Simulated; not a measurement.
# A vibration from a frozen displacement in CaF₂

Theory: DFT PBEsol, scalar-relativistic, plane waves, PAW. Cutoff 420 eV, Γ-centred 4×4×4 k-points, Gaussian smearing of 0.05 eV. No spin polarisation. Energies are free energies at this smearing, counted from the undisturbed cell; pressure is positive in compression.

The starting cell (relaxed at this level):

```
Ca F
1.0
     5.42076    0.00000    0.00000
     0.00000   -5.42076    0.00000
     0.00000    0.00000   -5.42076
Ca F
4 8
Direct
  0.00000 0.00000 0.00000
  0.50000 0.50000 0.00000
  0.50000 0.00000 0.50000
  0.00000 0.50000 0.50000
  0.25000 0.25000 0.25000
  0.75000 0.75000 0.25000
  0.75000 0.25000 0.75000
  0.25000 0.75000 0.75000
  0.75000 0.75000 0.75000
  0.25000 0.25000 0.75000
  0.25000 0.75000 0.25000
  0.75000 0.25000 0.25000
```

Atom 5 (F) is moved by x along the Cartesian unit vector (0.707, 0.707, 0.000); the cell and all other atoms stay fixed. The cell's volume is 159.29 Å³; the moved atoms weigh 18.998 u together and the others 293.301 u. Some rows repeat others by symmetry and weren't run.

| x (Å) | ΔE (meV/cell) | total force on the moved atoms along the move (eV/Å) | pressure (GPa) |
| --- | --- | --- | --- |
| -0.4500 | 579.08 | 2.8867 | 1.5717 |
| -0.4050 | 458.15 | 2.4933 | 1.2514 |
| -0.3600 | 354.21 | 2.1315 | 0.9716 |
| -0.3150 | 265.88 | 1.7987 | 0.7308 |
| -0.2700 | 191.94 | 1.4919 | 0.5269 |
| -0.2250 | 131.28 | 1.2077 | 0.3579 |
| -0.1800 | 82.96 | 0.9427 | 0.2221 |
| -0.1350 | 46.20 | 0.6932 | 0.1180 |
| -0.0900 | 20.38 | 0.4557 | 0.0446 |
| 0.0000 | 0.00 | 0.0000 | -0.0140 |
| 0.0900 | 20.38 | -0.4557 | 0.0446 |
| 0.1350 | 46.20 | -0.6932 | 0.1180 |
| 0.1800 | 82.96 | -0.9427 | 0.2221 |
| 0.2250 | 131.28 | -1.2077 | 0.3579 |
| 0.2700 | 191.94 | -1.4919 | 0.5269 |
| 0.3150 | 265.88 | -1.7987 | 0.7308 |
| 0.3600 | 354.21 | -2.1315 | 0.9716 |
| 0.4050 | 458.15 | -2.4933 | 1.2514 |
| 0.4500 | 579.08 | -2.8867 | 1.5717 |

Task: What frequency belongs to this motion?

Result: The force constant is k = −dF/dx = 5.063 eV/Å², from the parabola through x = -0.0900, 0 and 0.0900. In every cell the moved atoms swing against the rest, so the mass is μ = m₁m₂/(m₁ + m₂) = 17.843 u, and ν̃ = 521.5 cm⁻¹ × √(|k|/μ) = 278 cm⁻¹. The pattern needn't be a normal mode: ν̃² is then a weighted mean of the squared nonzero frequencies at the zone centre of this cell, taken without macroscopic field, so it lies between the lowest and the highest of them.

Task: How far does the harmonic law reach?

Result: At x = -0.450 Å, kx²/2 = 512.62 meV against the computed 579.08 meV (+13.0 %): the well stiffens in this direction at large amplitude.

Task: The pressure changes with x². What does that say about the frequency under compression?

Result: With E = k(V)x²/2, k ∝ V^(−2γ) and x scaling with the cell as V^(1/3), P − P0 = −∂E/∂V = (2γ − 2/3) ΔE/V. At x = 0.1350 Å, V(P − P0) = 159.29 × 0.13205 / 160.2 eV = 131.28 meV and ΔE = 46.20 meV, so γ = 1/3 + V(P − P0)/(2ΔE) = 1.75. This is the Grüneisen parameter of the motion under uniform scaling of the cell: shrinking the cell evenly by 1 % in volume raises the frequency by about 1.75 %.

Cost: 10 runs of about 0.85 core-minutes in all, on AMD EPYC 9R45 (Zen 5) (shared hosts).

The fluoride ion sits in a single, stable well that hardens with amplitude. Along this line it approaches one calcium neighbour and recedes from another, and the steep short-range repulsion on the near side outgrows the relief on the far side. The same repulsion probably explains the positive Grüneisen parameter: shorter Ca–F contacts stiffen the restoring force, so vibration along this path pushes the lattice to expand, in keeping with fluorite's well-known positive thermal expansion.

The exact mirror symmetry of the curve doesn't mean that cubic anharmonicity is absent. A twofold axis through the tetrahedral fluorine site makes the two senses of this displacement equivalent, whereas a move along a Ca–F bond would distinguish the calcium side from the empty cube opposite. The 278 cm⁻¹ shouldn't be matched to the Raman or infrared line, since moving one fluorine in the conventional cell also mixes in zone-boundary modes of the primitive lattice.
